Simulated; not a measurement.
## Where the states of YbZn lie

```xyz
2
Lattice="3.6290 0.0000 0.0000 0.0000 3.6290 0.0000 0.0000 0.0000 3.6290" Properties=species:S:1:pos:R:3 pbc="T T T"
Yb    0.0000    0.0000    0.0000
Zn    1.8145    1.8145    1.8145
```

The cell is COD entry 1523386, as deposited and not checked against the literature; nothing was relaxed.

Where the f shell is localised, expect the real compound to differ from this run without U.

Spin–orbit coupling is left out, though it moves levels of the heavy atoms by tenths of an eV or more.

Computed with DFT, PBE, all-electron LAPW, scalar-relativistic.

Settings: a Γ-centred 11×11×11 k mesh, Fermi–Dirac smearing of 0.05 eV, basis error target 1 meV/atom, no spin polarisation.

(1) Which of the resolved shells contributes most within 0.3 eV of the Fermi level?

(2) Where is the centre of the filled Yb 4f states between -14 eV and the top of the filled states?

(3) Tabulate the density of states.

Answers

(1) Yb 4f, with 68 % of all states there; Yb 5d follows with 22 %.

(2) -0.41 eV from the Fermi level.

(3) States per eV and cell, averaged over 0.4 eV, from -5.8 to 3.6 eV, with energies (bin centres) from the Fermi level; empty bins are left out. The partial columns, the largest 4 alone, are projections on Löwdin-orthogonalised atomic shells (those that the program's projection atoms carry: the occupied ones and, for some elements, an empty d or f shell; other empty shells have no column), summed over atoms of an element. Weights on diffuse s and p shells depend on that basis and aren't pure angular character.
```tsv
E (eV)	total	Yb 4f	Yb 5d	Yb 6s	Zn 4s
-5.7	0.31	0.00	0.06	0.11	0.12
-5.3	0.38	0.00	0.09	0.12	0.15
-4.9	0.48	0.00	0.14	0.12	0.20
-4.5	0.65	0.00	0.21	0.11	0.29
-4.1	0.99	0.00	0.39	0.09	0.45
-3.7	0.96	0.00	0.51	0.03	0.37
-3.3	0.43	0.00	0.25	0.01	0.16
-2.9	0.33	0.00	0.19	0.04	0.09
-2.5	0.35	0.01	0.19	0.07	0.06
-2.1	0.42	0.01	0.23	0.11	0.05
-1.7	0.59	0.03	0.30	0.16	0.05
-1.3	1.06	0.12	0.51	0.27	0.05
-0.9	2.08	0.51	1.11	0.24	0.04
-0.5	31.43	30.47	0.64	0.07	0.05
-0.1	4.39	3.31	0.75	0.11	0.04
0.3	1.54	0.30	0.84	0.03	0.02
0.7	1.32	0.07	0.94	0.03	0.04
1.1	1.25	0.03	1.00	0.02	0.04
1.5	0.93	0.02	0.70	0.05	0.06
1.9	1.26	0.02	0.76	0.22	0.09
2.3	2.71	0.02	1.89	0.39	0.09
2.7	1.61	0.01	1.10	0.16	0.05
3.1	2.45	0.01	1.67	0.16	0.08
3.5	1.18	0.01	0.74	0.10	0.04
```

The run behind this (2 atoms in its input) needed 54 s of wall time on one thread of Arm Neoverse V1. Launch command: `dft run input.yaml --threads 1 --pin off --max-ram 3072MiB --backend cpu --events-out ev --progress --plain --runs-dir out`. The host was shared, and the program was a development build.
